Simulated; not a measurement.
## What strain does to Li₃Sb (Fm-3m)

A 4-atom cell of Li₃Sb started from a crystallographic database, relaxed with r2SCAN in a plane-wave code. It is cubic, Fm-3m (No. 225); a = 6.543 Å in the conventional setting, 17.51 Å³ an atom. Li is surrounded by 4 Li at 2.83 Å and 4 Sb at 2.83 Å; Li is surrounded by 8 Li at 2.83 Å and 6 Sb at 3.27 Å; Sb is surrounded by 14 Li at 2.83–3.27 Å.

The axes x, y and z are those of this cell:
```
Li Sb
1.0
     0.00000    3.27146    3.27146
     3.27146    0.00000    3.27146
     3.27146    3.27146    0.00000
Li Sb
3 1
Direct
  0.25000 0.25000 0.25000
  0.75000 0.75000 0.75000
  0.50000 0.50000 0.50000
  0.00000 0.00000 0.00000
```

Unstrained: With PBE the valence top lies at Γ–K (0.19 of the way from Γ) and the conduction bottom at X, 0.709 eV higher; the smallest vertical gap, at Γ, is 2.309 eV. r2SCAN gives an indirect gap of 1.102 eV, from Γ–K (0.19 of the way from Γ) to X; the least direct gap is 3.011 eV at Γ. HSE06 gives an indirect gap of 1.188 eV, from Γ–K (0.19 of the way from Γ) to X; the least direct gap is 3.043 eV at Γ. Meshes: PBE 8×8×8, r2SCAN 8×8×8, HSE06 6×6×6. Strains are changes of length per length. After each strain the atoms were relaxed again with r2SCAN in this cell and within any symmetry left, so distortions that break it or need a larger cell weren't tested; points keep the names that they have in the unstrained zone. Spin-unpolarised throughout; all numbers are computed.

Changes of the least gap in eV (an overlap counts as a negative gap):
```json
{"strain": "uniaxial +1.17 % along x", "volume change (%)": "+1.2", "space group": "I4/mmm", "PBE": "-0.026", "r2SCAN": "-0.027", "HSE06": "-0.029", "energy rise, r2SCAN (meV/atom)": "0.3"}
{"strain": "biaxial +3.79 % in x and y, z held", "volume change (%)": "+7.7", "space group": "I4/mmm", "PBE": "-0.141", "r2SCAN": "-0.151", "HSE06": "-0.165", "energy rise, r2SCAN (meV/atom)": "10.5"}
{"strain": "isotropic -0.38 % on every length", "volume change (%)": "-1.1", "space group": "Fm-3m", "PBE": "+0.005", "r2SCAN": "+0.005", "HSE06": "+0.007", "energy rise, r2SCAN (meV/atom)": "0.3"}
{"strain": "uniaxial +2.91 % along y", "volume change (%)": "+2.9", "space group": "I4/mmm", "PBE": "-0.065", "r2SCAN": "-0.067", "HSE06": "-0.072", "energy rise, r2SCAN (meV/atom)": "2.1"}
```

Uniaxial +1.17 % along x, other directions held. HSE06: the gap goes from 1.188 to 1.159 eV (-0.029 eV); the edges go from Γ–K (0.19) → X to Γ–K (0.22) → X. Stress change with r2SCAN, compression positive: xx -0.55, yy -0.30, zz -0.30 GPa.

Biaxial +3.79 % in x and y, z held. HSE06: the gap goes from 1.188 to 1.024 eV (-0.165 eV); the X points, equivalent before, split by 171 meV, and the conduction bottom lies at those like (1/2, 1/2, 0); the edges go from Γ–K (0.19) → X to Γ → X. Stress change with r2SCAN, compression positive: xx -2.38, yy -2.38, zz -1.71 GPa.

Isotropic -0.38 % on every length. HSE06: the gap goes from 1.188 to 1.195 eV (+0.007 eV). Stress change with r2SCAN, compression positive: xx +0.39, yy +0.39, zz +0.39 GPa. For HSE06, dE_g/d ln V = -0.6 eV over this step.

Uniaxial +2.91 % along y, other directions held. HSE06: the gap goes from 1.188 to 1.116 eV (-0.072 eV); the X points, equivalent before, split by 147 meV, and the conduction bottom lies at those like (0, 1/2, 1/2); the edges go from Γ–K (0.19) → X to Γ–K (0.24) → X. Stress change with r2SCAN, compression positive: xx -0.71, yy -1.29, zz -0.71 GPa.

Spin-orbit coupling is left out, which matters wherever the heavy atoms make up the band edges.

Where an edge lies off the special points, it is a point of the mesh or the k point where a search put PBE's edge or least direct gap, reused for the other functionals, whose own edges may lie a little apart.

Wall times with 4 atoms in the input: PBE single point (5 runs), 0.9 to 1.8 s each; r2SCAN single point (5 runs), 2.1 to 3.7 s each; HSE06 single point (5 runs), 55 to 74 s each. They ran on 4 threads of Arm Neoverse V1. Launch command: `dft run input.yaml --threads 4 --pin off --max-ram 4608MiB --backend cpu --events-out ev --progress --plain --runs-dir out`. The times give a sense of scale, and aren't a controlled comparison. The hosts were shared with other jobs. The program was a development build.
